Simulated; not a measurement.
**CuCl, one cell by several methods**

```yaml
crystal:
  lattice:
    - [3.91000, 0.00000, 0.00000]
    - [-1.95500, 3.38616, 0.00000]
    - [0.00000, 0.00000, 6.42000]
  atoms:
    - { symbol: Cu, position: [0.33333, 0.66667, 0.00000] }
    - { symbol: Cu, position: [0.66667, 0.33333, 0.50000] }
    - { symbol: Cl, position: [0.33333, 0.66667, 0.38500] }
    - { symbol: Cl, position: [0.66667, 0.33333, 0.88500] }
```

Atoms are numbered in the order listed.

The geometry is COD entry 9008865, unchecked; take it as a test cell.

Methods: DFT, PBEsol, PAW with the program's default frozen-core files, scalar-relativistic; DFT, PBEsol, all-electron PAW with datasets made for the crystal, scalar-relativistic; DFT, PBEsol, all-electron LAPW, scalar-relativistic.

For PAW: a Γ-centred 12×12×7 k mesh, Fermi–Dirac smearing of 0.03 eV, cutoff 420 eV, no spin polarisation; the PAW files were made with PBE, and the program remakes their frozen cores for this functional. The crystal-made all-electron datasets (AE datasets) take a cutoff of 280 eV at this cell. LAPW targets a basis error of 1 meV/atom. The runs share mesh, smearing and spin set-up. Plane-wave (PAW) pressures include the program's estimate of the Pulay term.

Stress and pressure are positive in compression.

Levels count from the top of the valence band.

```json
{"quantity": "pressure (GPa)", "PAW": "-5.91", "AE datasets": "-5.89", "LAPW": "-5.89"}
{"quantity": "stress xx (GPa)", "PAW": "-5.85", "AE datasets": "-5.83", "LAPW": "-5.83"}
{"quantity": "stress zz (GPa)", "PAW": "-6.02", "AE datasets": "-6.00", "LAPW": "-5.99"}
{"quantity": "force on Cu1, z (eV/Å)", "PAW": "0.025", "AE datasets": "0.025", "LAPW": "0.025"}
{"quantity": "force on Cl3, z (eV/Å)", "PAW": "-0.025", "AE datasets": "-0.025", "LAPW": "-0.025"}
{"quantity": "band gap (eV)", "PAW": "0.336", "AE datasets": "0.339", "LAPW": "0.339"}
{"quantity": "highest filled level at Γ (eV)", "PAW": "0.000", "AE datasets": "0.000", "LAPW": "0.000"}
{"quantity": "lowest empty level at Γ (eV)", "PAW": "0.336", "AE datasets": "0.339", "LAPW": "0.339"}
{"quantity": "highest filled level at A (eV)", "PAW": "-0.228", "AE datasets": "-0.228", "LAPW": "-0.228"}
{"quantity": "lowest empty level at A (eV)", "PAW": "1.935", "AE datasets": "1.937", "LAPW": "1.937"}
{"quantity": "field gradient Vzz at Cu1 (10²¹ V/m²)", "PAW": "0.91", "AE datasets": "0.91", "LAPW": "–"}
{"quantity": "field gradient Vzz at Cl3 (10²¹ V/m²)", "PAW": "-1.03", "AE datasets": "-1.03", "LAPW": "–"}
```

Cost: 3 timed runs behind this (inputs of 4 atoms) took 58 s to 2.5 min of wall time each, on one thread of Arm Neoverse V2. Launch command: `dft run input.yaml --threads 1 --pin off --max-ram 6144MiB --backend cpu --events-out ev --progress --plain --runs-dir out`. The hosts were shared with other jobs. The program was a development build.
